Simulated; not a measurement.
# CoTe2 (Pnnm): equation of state, part 2 of 4

How stiff is CoTe2 (Pnnm)? Energies and pressures are computed at volumes on both sides of the relaxed cell and fitted.

DFT PBE+U (U_eff = 3.3 eV on Co 3d), scalar-relativistic, plane waves, PAW.

## Step 3: Scaling the volume by 1.020

Contents of input.yaml:

```yaml
crystal:
  lattice:
    - [5.4432058976, 0.0, 0.0]
    - [0.0, 6.5531899928, 0.0]
    - [0.0, 0.0, 4.0619446599]
  atoms:
    - { symbol: Co, position: [0.0, 0.0, 0.0], spin: 1.55 }
    - { symbol: Co, position: [0.5, 0.5, 0.5], spin: 1.55 }
    - { symbol: Te, position: [0.2138626415, 0.3692441367, 0.0] }
    - { symbol: Te, position: [0.2861373585, 0.8692441367, 0.5] }
    - { symbol: Te, position: [0.7861373585, 0.6307558633, 0.0] }
    - { symbol: Te, position: [0.7138626415, 0.1307558633, 0.5] }
basis:
  ecutwfc: 300
  ecutrho_ratio: 4
kpoints:
  mp_grid: { grid: [4, 4, 4] }
hamiltonian:
  xc: pbe
  hubbard:
    sites:
      - { species: Co, l: d, u_eff: 3.3, starting_ns: start.occupation_matrices }
    ns_hold: { iters: 6 }
scf:
  occupations: { method: gaussian, width: 0.05 }
  lower_state_search: "off"
output:
  forces: true
  stress: true
  eigenvalues: true
  populations: true
magnetization:
  spin_polarized: true
relax:
  f_tol: 0.01
  max_steps: 40
  cell: { stress_tol: 0.1, fix: [volume] }
```

start.occupation_matrices holds the open shells' occupation matrices from the neighbouring geometry.

Launch:

```bash
> dft run input.yaml --threads 4 --pin off --max-ram 10240MiB --backend cpu --events-out ev --progress --plain --runs-dir out
```

What it wrote:

```text
Warning: basis.ecutwfc = 300 eV is below the records' recommended 420 eV, and the density's cutoff is lower with it unless basis.ecutrho_ratio is high enough to keep the records' density cutoff: compare with a run at a higher cutoff
Warning: basis.ecutrho_ratio = 4 (ecutrho = 1200 eV) is below the records' recommended 1680 eV
Warning: RAYON_NUM_THREADS=4 ignored (pool sized by the plan → 4); use --threads N
Co: projections on atomic orbitals take those of the free atom [Ne] 3s2 3p6 3d7 4s2, of charge +0.00 (hamiltonian.pseudopotentials.projection_atoms); the dataset's partial waves leave at most 1.4e-6 of an orbital's norm unspanned inside its sphere
Te: projections on atomic orbitals take those of the free atom [Kr] 4d10 5s2 5p4, of charge +0.00 (hamiltonian.pseudopotentials.projection_atoms); the dataset's partial waves leave at most 7.8e-6 of an orbital's norm unspanned inside its sphere
hamiltonian.hubbard.sites[].starting_ns: atoms 0, 1 take their starting occupation matrices from start.occupation_matrices, whose run converged (SHA-256 )
Engine: dft, aarch64-unknown-linux-gnu
Pseudopotentials: kind: paw
Pseudopotential: Co, paw, valence charge 17, recommended cutoff 420 eV (normal), Co.paw
Pseudopotential: Te, paw, valence charge 16, recommended cutoff 420 eV (normal), Te.paw
Functional definition: PBE
  parameter kappa = 0.804
  parameter beta = 0.06672455060314922
  exchange = pbe_x(kappa = kappa, mu = beta*pi^2/3)
  correlation = pbe_c(beta = beta)
Crystal: 6 atoms, lattice volume = 144.891 Å³
Basis set: ecut = 300 eV, 1719 PW (Γ), exchange–correlation on 64×80×48 points (8 copies of the dense FFT grid, shifted against one another)
Bands: 61, of which v1, the nominal top of the filled ones, is band 49 counted from 1 (48 counted from 0)
Symmetry: 8 space group operations
Space group: Pnnm (ITA 58), of the structure as read, at distance tolerance 5.3e-5 Å
Magnetic group: BNS 58.393 (UNI 491), of the structure as read, at distance tolerance 5.3e-5 Å
k-points: 27 of 64
Non-local potential: Co, projectors of the file, l = 0: 3, l = 1: 2, l = 2: 3, l = 3: 1
Non-local potential: Te, projectors of the file, l = 0: 2, l = 1: 2, l = 2: 2, l = 3: 2
PAW form: soft (Blöchl's): semilocal exchange-correlation on the pseudo side does not see the compensation charge
PAW one-centre angular grid: Co, 590 points (default); XC on 64 Gauss nodes
PAW one-centre angular grid: Te, 590 points (default); XC on 64 Gauss nodes
Initial density: superposition of atomic densities (chi_scale 0.1, normalization cell)
Starting moments: Σ|m| = 3.1 μB on 2 of 6 sites
Initial wavefunctions: pseudopotential atomic-orbital guess
Functional: x = pbe(κ = 0.804, μ = 0.2195149727645171), c = pbe(β = 0.06672455060314922)
SCF iter   1: F=—  HF=-38172.927944 eV  |F-HF|=—  |Δ(HF+E_count)|=         —  Δρ=1.30e-1 (↑5.59e-2 ↓1.30e-1)  dr2=5.32e1  dr2_m=1.95e0  M=1.481 μB ∫|m|=1.658 μB  β_m=0.30  ethr=3.10e-3  ⟨swp⟩=6.5  Hψ=11919  notcnv=0  defer=10
preconditioner: auto → Kerker (q_TF=auto, 2.556 Å⁻¹)  [metal: Δε(μ)=0.020 eV  Ē_g=9.115 eV  σ=0.050 eV  W_gap=0.22  n_scr=42 (ndim 8)  ℏωp=20.0 eV  f_vac=0.002  D(μ)=3.07/eV (n_scr^D=20)]
spin=Collinear: Kerker preconditioning applied to the charge; magnetization (m = ρ↑ − ρ↓) channel mixes plain (no charge-response kernel on spin).
SCF iter   2: F=—  HF=-38169.224529 eV  |F-HF|=—  |Δ(HF+E_count)|=    3.70e0  Δρ=4.85e-2 (↑3.27e-2 ↓4.85e-2)  dr2=3.50e0  dr2_m=2.41e-1  M=2.000 μB ∫|m|=3.082 μB  β_m=1.00  ethr=3.10e-3  ⟨swp⟩=3.0  Hψ=7086  notcnv=0  defer=330
SCF iter   3: F=—  HF=-38168.629540 eV  |F-HF|=—  |Δ(HF+E_count)|=   5.95e-1  Δρ=1.76e-2 (↑1.60e-2 ↓1.76e-2)  dr2=2.06e0  dr2_m=1.52e-2  M=2.001 μB ∫|m|=3.242 μB  β_m=1.00  ethr=3.10e-3  ⟨swp⟩=2.0  Hψ=5097  notcnv=0  defer=348
SCF iter   4: F=—  HF=-38168.112624 eV  |F-HF|=—  |Δ(HF+E_count)|=   5.17e-1  Δρ=8.99e-3 (↑8.99e-3 ↓3.79e-3)  dr2=9.12e-2  dr2_m=3.85e-2  M=2.001 μB ∫|m|=3.533 μB  β_m=1.00  ethr=2.11e-3  ⟨swp⟩=2.2  Hψ=5851  notcnv=0  defer=348
SCF iter   5: F=—  HF=-38168.168475 eV  |F-HF|=—  |Δ(HF+E_count)|=   5.59e-2  Δρ=9.00e-3 (↑6.19e-3 ↓9.00e-3)  dr2=2.83e-1  dr2_m=3.56e-3  M=2.000 μB ∫|m|=3.661 μB  β_m=1.00  ethr=9.31e-5  ⟨swp⟩=2.4  Hψ=6683  notcnv=0  defer=339
SCF iter   6: F=—  HF=-38168.184519 eV  |F-HF|=—  |Δ(HF+E_count)|=   1.60e-2  Δρ=3.11e-3 (↑3.11e-3 ↓2.67e-3)  dr2=3.95e-2  dr2_m=2.28e-4  M=2.000 μB ∫|m|=3.670 μB  β_m=0.30  ethr=9.31e-5  ⟨swp⟩=2.0  Hψ=5962  notcnv=0  defer=339
Mixer restart at iter 6: flushing history
spin-set hold released at iteration 6 (site moments contracting): the magnetisation degrees of freedom join the quasi-Newton model from the next iteration; the mixer history was flushed
SCF iter   7: F=—  HF=-38168.221878 eV  |F-HF|=—  |Δ(HF+E_count)|=   3.74e-2  Δρ=2.31e-3 (↑2.31e-3 ↓1.40e-3)  dr2=1.73e-2  dr2_m=5.66e-4  M=2.000 μB ∫|m|=3.698 μB  β_m=0.30  ethr=4.03e-5  ⟨swp⟩=1.5  Hψ=3502  notcnv=0  defer=339
Mixer restart at iter 7: flushing history
SCF iter   8: F=—  HF=-38168.260014 eV  |F-HF|=—  |Δ(HF+E_count)|=         —  Δρ=1.23e-3 (↑1.23e-3 ↓8.56e-4)  dr2=1.71e-3  dr2_m=1.23e-3  M=2.000 μB ∫|m|=3.759 μB  β_m=0.30  ethr=1.77e-5  ⟨swp⟩=2.0  Hψ=5805  notcnv=0  defer=339
SCF iter   9: F=—  HF=-38168.260383 eV  |F-HF|=—  |Δ(HF+E_count)|=   3.69e-4  Δρ=1.02e-3 (↑7.63e-4 ↓1.02e-3)  dr2=6.36e-4  dr2_m=9.34e-4  M=2.000 μB ∫|m|=3.771 μB  β_m=0.65  ethr=1.74e-6  ⟨swp⟩=1.4  Hψ=3119  notcnv=0  defer=339
SCF iter  10: F=—  HF=-38168.261700 eV  |F-HF|=—  |Δ(HF+E_count)|=   1.32e-3  Δρ=1.13e-3 (↑1.13e-3 ↓2.47e-4)  dr2=1.66e-3  dr2_m=3.67e-4  M=2.000 μB ∫|m|=3.798 μB  β_m=0.65  ethr=6.49e-7  ⟨swp⟩=2.0  Hψ=5599  notcnv=0  defer=339
SCF iter  11: F=—  HF=-38168.261941 eV  |F-HF|=—  |Δ(HF+E_count)|=   2.41e-4  Δρ=4.83e-4 (↑1.76e-4 ↓4.83e-4)  dr2=6.12e-4  dr2_m=3.38e-5  M=2.000 μB ∫|m|=3.823 μB  β_m=0.71  ethr=6.49e-7  ⟨swp⟩=2.0  Hψ=5659  notcnv=0  defer=339
SCF iter  12: F=—  HF=-38168.261895 eV  |F-HF|=—  |Δ(HF+E_count)|=   4.65e-5  Δρ=1.05e-4 (↑1.05e-4 ↓5.74e-5)  dr2=2.21e-5  dr2_m=1.49e-6  M=2.000 μB ∫|m|=3.828 μB  β_m=0.85  ethr=6.24e-7  ⟨swp⟩=1.9  Hψ=3607  notcnv=0  defer=339
SCF iter  13: F=—  HF=-38168.261915 eV  |F-HF|=—  |Δ(HF+E_count)|=   2.00e-5  Δρ=9.92e-5 (↑9.92e-5 ↓8.64e-5)  dr2=3.40e-5  dr2_m=2.67e-7  M=2.000 μB ∫|m|=3.828 μB  β_m=0.85  ethr=2.26e-8  ⟨swp⟩=2.4  Hψ=4828  notcnv=0  defer=339
SCF iter  14: F=—  HF=-38168.261914 eV  |F-HF|=—  |Δ(HF+E_count)|=   5.68e-7  Δρ=1.92e-5 (↑9.72e-6 ↓1.92e-5)  dr2=1.11e-6  dr2_m=9.92e-8  M=2.000 μB ∫|m|=3.828 μB  β_m=0.93  ethr=2.26e-8  ⟨swp⟩=2.0  Hψ=3649  notcnv=0  defer=339
SCF iter  15: F=—  HF=-38168.261916 eV  |F-HF|=—  |Δ(HF+E_count)|=   2.29e-6  Δρ=9.90e-6 (↑2.77e-6 ↓9.90e-6)  dr2=6.60e-8  dr2_m=3.81e-8  M=2.000 μB ∫|m|=3.828 μB  β_m=0.96  ethr=1.02e-10  ⟨swp⟩=9.7  Hψ=14970  notcnv=0
iter 16 did not close the SCF: its close was put off until two iterations running show no level that it waits for move by more than its bar (scf_convergence_deferred on its scf_iter line)
SCF iter  16: F=-38168.261917 eV  HF=-38168.261917 eV  |F-HF|=3.97e-8  |Δ(HF+E_count)|=   8.39e-7  Δρ=4.69e-6 (↑2.48e-6 ↓4.69e-6)  dr2=2.75e-8  dr2_m=7.70e-9  M=2.000 μB ∫|m|=3.828 μB  β_m=0.98  ethr=6.73e-11  ⟨swp⟩=4.2  Hψ=9789  notcnv=0
SCF iter  17: F=-38168.261918 eV  HF=-38168.261918 eV  |F-HF|=4.19e-9  |Δ(HF+E_count)|=   2.14e-7  Δρ=2.26e-6 (↑1.48e-6 ↓2.26e-6)  dr2=1.48e-8  dr2_m=9.02e-10  M=2.000 μB ∫|m|=3.828 μB  ethr=2.80e-11  ⟨swp⟩=1.9  Hψ=9504  notcnv=0
SCF 1 converged in 17 iterations: F = -38168.261918 eV  dr2 = 1.48e-8
relax step   1: F+E_penalty+E_count = -38168.26191753 eV  Δ(F+E_penalty+E_count) = +0.000e0 eV  max|allowed force component| = 5.262e-2 eV/Å  Δτ_max = 0.0000 Å  P = -1.205 GPa  Ω = 144.891 Å³  fix = [volume]  reactions: volume -1.205 GPa  (17 SCF iters, dr2 threshold 1.00e-7 eV, accepted)
[... from here on, the SCF cycles and remarks between the steps are left out ...]
relax step   2: F+E_penalty+E_count = -38168.25588921 eV  Δ(F+E_penalty+E_count) = +6.028e-3 eV  max|allowed force component| = 1.410e-1 eV/Å  Δτ_max = 0.0276 Å  P = -0.762 GPa  Ω = 144.891 Å³  energy of the carried Pulay correction = -2.032e-15 eV  fix = [volume]  (15 SCF iters, dr2 threshold 1.73e-7 eV, rejected (line search))
relax step   3: F+E_penalty+E_count = -38168.26316493 eV  Δ(F+E_penalty+E_count) = -1.247e-3 eV  max|allowed force component| = 8.686e-3 eV/Å  Δτ_max = 0.0080 Å  P = -1.084 GPa  Ω = 144.891 Å³  energy of the carried Pulay correction = +2.032e-14 eV  fix = [volume]  reactions: volume -1.084 GPa  (19 SCF iters, accepted)
relax step   4: F+E_penalty+E_count = -38168.26227924 eV  Δ(F+E_penalty+E_count) = +8.857e-4 eV  max|allowed force component| = 8.657e-3 eV/Å  Δτ_max = 0.0000 Å  P = -1.089 GPa  Ω = 144.891 Å³  fix = [volume]  reactions: volume -1.089 GPa  stress off target by 1.82e-1 GPa on what of the cell is left free  SCF on the basis re-selected at this cell (its energy is not comparable with the rows above)  (13 SCF iters)
relax step   5: F+E_penalty+E_count = -38168.26122007 eV  Δ(F+E_penalty+E_count) = +1.059e-3 eV  max|allowed force component| = 2.886e-3 eV/Å  Δτ_max = 0.0021 Å  P = -1.066 GPa  Ω = 144.891 Å³  energy of the carried Pulay correction = -6.611e-4 eV  fix = [volume]  (13 SCF iters, dr2 threshold 8.32e-8 eV, rejected (line search))
relax step   6: F+E_penalty+E_count = -38168.26219165 eV  Δ(F+E_penalty+E_count) = +8.759e-5 eV  max|allowed force component| = 4.103e-3 eV/Å  Δτ_max = 0.0025 Å  P = -1.069 GPa  Ω = 144.891 Å³  energy of the carried Pulay correction = -2.333e-4 eV  fix = [volume]  reactions: volume -1.069 GPa  (16 SCF iters, accepted)
relax step   7: F+E_penalty+E_count = -38168.26657984 eV  Δ(F+E_penalty+E_count) = -4.388e-3 eV  max|allowed force component| = 3.568e-3 eV/Å  Δτ_max = 0.0000 Å  P = -1.068 GPa  Ω = 144.891 Å³  fix = [volume]  reactions: volume -1.068 GPa  stress off target by 1.30e-1 GPa on what of the cell is left free  SCF on the basis re-selected at this cell (its energy is not comparable with the rows above)  (13 SCF iters)
relax step   8: F+E_penalty+E_count = -38168.26644342 eV  Δ(F+E_penalty+E_count) = +1.364e-4 eV  max|allowed force component| = 2.232e-3 eV/Å  Δτ_max = 0.0011 Å  P = -1.066 GPa  Ω = 144.891 Å³  energy of the carried Pulay correction = -2.126e-4 eV  fix = [volume]  reactions: volume -1.066 GPa  (13 SCF iters, dr2 threshold 4.22e-8 eV, accepted)
relax step   9: F+E_penalty+E_count = -38168.26846054 eV  Δ(F+E_penalty+E_count) = -2.017e-3 eV  max|allowed force component| = 2.113e-3 eV/Å  Δτ_max = 0.0000 Å  P = -1.065 GPa  Ω = 144.891 Å³  fix = [volume]  reactions: volume -1.065 GPa  stress off target by 8.03e-2 GPa on what of the cell is left free  SCF on the basis re-selected at this cell (its energy is not comparable with the rows above)  (14 SCF iters)
basis re-selected at this cell: Δ(F+E_penalty+E_count) = -2.017e-3 eV, ΔP = +0.001 GPa vs the last step (what re-selecting the basis moved, of the pressure what is left beyond the Pulay correction that the steps carried, after the strain that the cell walked since its last selection, with what the two solves' SCF thresholds leave and, on support functions, any second-order correction that the steps lacked; it is no measure of the basis error at this ecutwfc). This SCF's stress stands 8.03e-2 GPa from its target on what of the cell is left free (relax.cell.stress_tol is 1.00e-1 GPa) and its largest allowed force component is 2.11e-3 eV/Å (relax.f_tol is 1.00e-2 eV/Å): within both
SCF converged after 14 iterations
Magnetization: 2.0001 μB (50.0000 up, 48.0000 down)
Absolute magnetization: 3.8339 μB (∫|ρ↑−ρ↓|, with the PAW one-centre terms)
Spin contamination: 0.6709 ħ² per cell (⟨S²⟩ above its minimum at these occupations)
Per-site moments (μB) at R_I (Å): [(1.4398410694547923, 1.1100431659648957), (1.4398410694547927, 1.110043165964896), (-0.12099091870197708, 1.110043165964896), (-0.1209909187019771, 1.110043165964896), (-0.120990918701977, 1.1100431659648957), (-0.1209909187019771, 1.1100431659648964)]
Free energy (F): -38168.268461 eV
Harris-Foulkes:  -38168.268461 eV  (|F-HF|=5.82e-11)
Internal energy: -38168.264860 eV  (E = F + TS)
E sigma→0 (E₀):  -38168.266660 eV
Entropy (-TS):   -0.003601 eV (-0.600 meV/atom)
Fermi energy:    11.091479 eV
--- Per-component energies (eV) ---
  E_band       = -1635.162309
  E_kinetic    = 1628.504355
  E_local      = -12274.900559  (includes V_loc(G=0)·N_el)
  E_nonlocal   = -284.224373
  E_hartree    = 6353.992586
  E_xc         = -810.482441
  E_vxc        = -820.656748  (∫ρ·V_xc dr)
  E_hubbard    = 2.484732  (on-site DFT+U / exact-exchange correction)
  E_vhub       = -21.237801  (the Hubbard potential's part of the band-sum identity)
  E_paw        = -21717.733018  (= ΣΔE_a)
  E_vpaw       = -2570.617089  (= ΣTr[D̂ρ^β])
  E_aug_tail   = -0.014899  (compensation charges beyond the density's cutoff)
  E_ewald      = -11065.891243
  E_smearing   = -0.003601  (= −TS)
  E_closure    = 0.000000  (closes the sum)
  Σ components = -38168.268461   (vs F -38168.268461, Δ=0.00e0)
--- Specified on-site occupations, and those of the state reported ---
  electrons in the specified blocks: 15.9063 specified, 15.8832 found
  site 1 (l=d) ↓: largest change of an orbital's occupation 0.0182; electrons 3.2657 specified, 3.2453 found; spectral distance 0.0196
  site 0 (l=d) ↓: largest change of an orbital's occupation 0.0182; electrons 3.2657 specified, 3.2453 found; spectral distance 0.0196
  site 0 (l=d) ↑: largest change of an orbital's occupation 0.0051; electrons 4.6875 specified, 4.6963 found; spectral distance 0.0053
  site 1 (l=d) ↑: largest change of an orbital's occupation 0.0051; electrons 4.6875 specified, 4.6963 found; spectral distance 0.0053
--- Forces (eV/Å), atoms counted from 1 ---
  atom   1  Co    -0.00000000     0.00000000    -0.00000000
  atom   2  Co    -0.00000000     0.00000000     0.00000000
  atom   3  Te     0.00161195     0.00211278     0.00000000
  atom   4  Te    -0.00161195     0.00211278    -0.00000000
  atom   5  Te    -0.00161195    -0.00211278    -0.00000000
  atom   6  Te     0.00161195    -0.00211278     0.00000000
  max |Σ_I F_I| component: 4.34e-19 eV/Å
--- Stress (GPa, compression-positive) ---
       -1.145770       0.000000       0.000000
        0.000000      -1.060298       0.000000
        0.000000       0.000000      -0.990291
  P = ⅓ Tr σ = -1.0655 GPa (-10.655 kbar)
--- Band table (eV; the first three rows and the last of 54) ---
  k-point 0 ↑: bands = ["-83.6699", "-83.6599", "-47.0558", "-47.0548", "-46.9988", "-46.9979", "-46.9670", "-46.9630", "-26.0425", "-26.0403", "-25.9734", "-25.9655", "-25.9508", "-25.9478", "-25.9452", "-25.9449", "-25.9437", "-25.9374", "-25.9126", "-25.9118", "-25.8074", "-25.8062", "-25.8049", "-25.8041", "-25.8012", "-25.7983", "-25.7981", "-25.7972", "-2.0734", "-0.3053", "0.7158", "1.1898", "5.3510", "6.3292", "6.8583", "7.3714", "7.3814", "7.6110", "7.7373", "8.4267", "8.4985", "8.5030", "8.6209", "8.6417", "8.7312", "8.8437", "8.8894", "9.7590", "10.8316", "12.4027", "12.4965", "12.6722", "12.7967", "13.9892", "14.5698", "15.5918", "15.9670", "16.6591", "16.7138", "17.9260", "18.0407"]
[... 3 lines left out ...]
Occupation matrices written to <dir>
--- Relaxed structure (6 steps of the walk, 4 accepted, 3 SCFs on fresh bases) ---
  F+E_penalty+E_count = -38168.26846054 eV   max|allowed force component| = 2.113e-3 eV/Å   (the final SCF, on the basis selected at the relaxed cell)
  cell:  # Å, volume = 144.8910 Å³
    - [5.431572959797551, 3.991885437736556e-33, -8.482756555190181e-34]
    - [4.8059147853498325e-33, 6.559802268326837, 7.778579250581017e-19]
    - [-6.330182678883948e-34, 4.821492812389272e-19, 4.066541023793772]
  atoms:
    - { symbol: Co, position: [2.655793155435714e-20, -1.102976487966643e-20, 3.148585125544608e-36] }
    - { symbol: Co, position: [0.5, 0.5000000000000001, 0.5000000000000001] }
    - { symbol: Te, position: [0.21312513172658498, 0.37033152884937076, 9.738345633593394e-20] }
    - { symbol: Te, position: [0.286874868273415, 0.8703315288493709, 0.5000000000000001] }
    - { symbol: Te, position: [0.7868748682734151, 0.6296684711506292, -9.738345633593388e-20] }
    - { symbol: Te, position: [0.7131251317265851, 0.12966847115062924, 0.5000000000000001] }
--- Löwdin populations: 6 sites ---
  site symbol       q [e]    m [muB]
     0     Co     16.5999     1.4569
     1     Co     16.5999     1.4569
     2     Te     16.0664    -0.2223
     3     Te     16.0664    -0.2223
     4     Te     16.0664    -0.2223
     5     Te     16.0664    -0.2223
  spilling = 0.005456 (of n_electrons = 98.000000)
```

Run time: 66 s. Hardware: 4 threads of Arm Neoverse V2, shared host; peak memory 0.66 GiB.

Relaxation path:

| step | energy from step 1 (meV/atom) | largest force component (eV/Å) | pressure (GPa) | volume (Å³/atom) |
| --- | --- | --- | --- | --- |
| 1 | 0.0 | 0.053 | -1.20 | 24.149 |
| 2 | 1.0 | 0.141 | -0.76 | 24.149 |
| 3 | -0.2 | 0.009 | -1.08 | 24.149 |
| 4 | -0.1 | 0.009 | -1.09 | 24.149 |
| 5 | 0.1 | 0.003 | -1.07 | 24.149 |
| 6 | 0.0 | 0.004 | -1.07 | 24.149 |
| 7 | -0.8 | 0.004 | -1.07 | 24.149 |
| 8 | -0.8 | 0.002 | -1.07 | 24.149 |
| 9 | -1.1 | 0.002 | -1.07 | 24.149 |

Step 1 is the start. Steps 2, 5 were tried and not accepted. Steps 4, 7 repeat a cell on a basis chosen anew, so the energy can jump there without a move. Step 9 repeats the geometry before it on a plane-wave basis chosen anew for the final cell, which shifts the energy by -0.3 meV/atom. The run keeps the 8 symmetry operations that it found, so it can't reach a distortion that breaks them.

This gives: volume 24.149 Å³/atom, pressure -1.07 GPa, a metal on this mesh, moments in the atoms' spheres Co 1.44; Te -0.12 μB.

(Continued in part 3 of 4.)
